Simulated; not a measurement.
Molecular dynamics on a 2×2×1 supercell (16 atoms) of MgTe (P6_3/mmc), relaxed with r2SCAN. Forces come from PBE in a PAW code: Langevin thermostat and barostat (NPT), 800 K, steps of 3 fs. Spin polarisation is off, nuclei are classical, and the run is far too short for thermal averages.

```yaml
crystal:
  lattice:
    - [8.4205683213, 1.0e-10, 0.0]
    - [-4.2102841607, 7.2924260805, 0.0]
    - [0.0, 0.0, 6.8609101817]
  atoms:
    - { symbol: Mg, position: [0.0, 0.0, 0.5] }
    - { symbol: Mg, position: [0.0, 0.0, 0.0] }
    - { symbol: Te, position: [0.1666666667, 0.3333333333, 0.25] }
    - { symbol: Te, position: [0.3333333333, 0.1666666667, 0.75] }
    - { symbol: Mg, position: [0.0, 0.5, 0.5] }
    - { symbol: Mg, position: [0.0, 0.5, 0.0] }
    - { symbol: Te, position: [0.1666666667, 0.8333333333, 0.25] }
    - { symbol: Te, position: [0.3333333333, 0.6666666667, 0.75] }
    - { symbol: Mg, position: [0.5, 0.0, 0.5] }
    - { symbol: Mg, position: [0.5, 0.0, 0.0] }
    - { symbol: Te, position: [0.6666666667, 0.3333333333, 0.25] }
    - { symbol: Te, position: [0.8333333333, 0.1666666667, 0.75] }
    - { symbol: Mg, position: [0.5, 0.5, 0.5] }
    - { symbol: Mg, position: [0.5, 0.5, 0.0] }
    - { symbol: Te, position: [0.6666666667, 0.8333333333, 0.25] }
    - { symbol: Te, position: [0.8333333333, 0.6666666667, 0.75] }
kpoints:
  mp_grid: { grid: [3, 3, 2] }
hamiltonian:
  xc: pbe
scf:
  occupations: { method: fermi_dirac, width: 0.069 }
md:
  ensemble: npt_langevin
  temperature: 800
  timestep: 3.0
  n_steps: 40
  initial_velocities: maxwell_boltzmann
  seed: 9715
```

Run as `dft run input.yaml --threads 4 --pin off --max-ram 4608MiB --backend cpu --events-out ev --progress --plain --runs-dir out`. It ended after 7.6 min on 4 threads of Arm Neoverse N1 (shared host); peak host memory 1.7 GiB.

```
step  t (fs)  T (K)  free energy F from step 0 (meV/atom)  kinetic energy (meV/atom)  pressure (GPa)  volume (Å³/atom)  largest force (eV/Å)
   0       0    750                                   0.0                       96.9            1.06             26.33                  0.00
   1       3    732                                   0.7                       94.7            1.08             26.32                  0.14
   2       6    688                                   2.6                       88.9            1.14             26.30                  0.27
   3       9    668                                   5.5                       86.3            1.23             26.29                  0.39
   4      12    616                                   9.2                       79.6            1.31             26.28                  0.50
   5      15    615                                  13.8                       79.4            1.44             26.27                  0.61
   6      18    582                                  19.0                       75.2            1.57             26.26                  0.71
   7      21    580                                  24.9                       74.9            1.72             26.25                  0.81
   8      24    577                                  31.4                       74.6            1.86             26.25                  0.99
   9      27    561                                  38.2                       72.5            1.97             26.26                  1.18
  10      30    480                                  44.7                       62.0            2.02             26.28                  1.35
  11      33    426                                  50.5                       55.1            2.04             26.32                  1.48
  12      36    338                                  55.5                       43.7            2.01             26.37                  1.59
  13      39    330                                  59.8                       42.7            2.01             26.42                  1.66
  14      42    407                                  63.4                       52.6            2.03             26.47                  1.68
  15      45    425                                  66.4                       54.9            2.02             26.52                  1.66
  16      48    394                                  68.5                       51.0            1.99             26.56                  1.60
  17      51    427                                  69.8                       55.2            1.97             26.60                  1.49
  18      54    474                                  70.3                       61.3            1.93             26.65                  1.36
  19      57    414                                  70.0                       53.5            1.81             26.70                  1.23
  20      60    417                                  69.0                       53.9            1.69             26.76                  1.13
```

The temperature starts at 750 K, is lowest at step 13 (330 K, 39 fs) and ends at 417 K. The thermostat hasn't had time to restore it. The atoms start on their lattice sites with kinetic energy alone, so much of it first passes into potential energy. The job's limit cut the run after 20 of 40 steps.

Positions (Å) and forces (eV/Å) at step 20:
```
cell (Å): 8.466 0.000 0.000; -4.233 7.332 0.000; 0.000 0.000 6.898
Mg   0.229  -0.185   3.292    -0.528   0.327   0.594
Mg   0.144   0.095  -0.189    -0.258   0.011  -0.169
Te  -0.067   2.393   1.731     0.226  -0.359  -0.093
Te   2.270   1.402   5.186    -0.436  -0.920  -0.227
Mg  -2.061   3.484   3.276    -0.604   0.085   0.596
Mg  -2.082   3.782  -0.011    -0.454  -0.727   0.017
Te  -2.131   6.084   1.623     0.364   0.061   0.214
Te  -0.107   4.736   5.263     0.278   0.185  -1.047
Mg   4.323   0.184   3.057    -0.202  -0.357   1.058
Mg   4.285  -0.257  -0.183    -0.355   0.531  -0.063
Te   4.025   2.438   1.677     0.540   0.809  -0.302
Te   6.203   1.219   5.358     0.640   0.030  -0.715
Mg   2.003   3.562   3.348     0.081   0.384   0.125
Mg   2.025   3.760  -0.104     0.231  -0.044   0.170
Te   1.993   6.129   1.643     0.839  -0.390   0.418
Te   4.321   4.871   5.249    -0.361   0.374  -0.575
```
